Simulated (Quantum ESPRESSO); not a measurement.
Runs of Quantum ESPRESSO 7.5 on SrC2. It takes space group I4/mmm (No. 139, tetragonal). The conventional cell has a = 4.114 Å, b = 4.114 Å, c = 6.766 Å, α = 90.00°, β = 90.00°, γ = 90.00°. Around Sr (site symmetry 4/mmm) lie 10 C at 2.79 to 2.97 Å. Around C (site symmetry 4mm) lie 1 C at 1.19 Å. 

```csv
level,potentials or basis,form of the LDA correlation,pressure (GPa),largest force (eV/Å)
PBEsol,GBRV 1.5 PBEsol,-,(b),7.14
BLYP,GBRV 1.5 PBE,-,8.8,(a)
LDA,GBRV 1.5 LDA,PZ81,2.8,(c)
PBE,GBRV 1.5 PBE,-,7.5,7.02
AM05,GBRV 1.5 PBE,-,6.8,7.47
WC,GBRV 1.5 PBE,-,5.7,7.23
```

Alike in all rows: task dielectric tensor; no spin polarisation; cell as given; k mesh 6 × 6 × 6, shifted; cutoff (eV) 612; smearing fermi-dirac 0.05 eV.

Question: Fill in the values left out.

Answer: (a) 6.43; (b) 5.5; (c) 6.36.

Caveats: the cell is more than 3 GPa from zero pressure, which shifts response properties (some runs); forces of over 1 eV/Å show positions far from the minimum, so gaps and moduli don't describe the material at rest (some runs); the potentials were made for another functional, which shifts forces and pressure (some runs).

Cost: 6 timed runs behind this (inputs of 3 atoms) took 5.8 to 6.5 min of wall time each (median 6 min), on one thread of Intel Xeon at 2.5 GHz (Skylake/Cascade Lake). The hosts were shared with other jobs, which can slow a run.
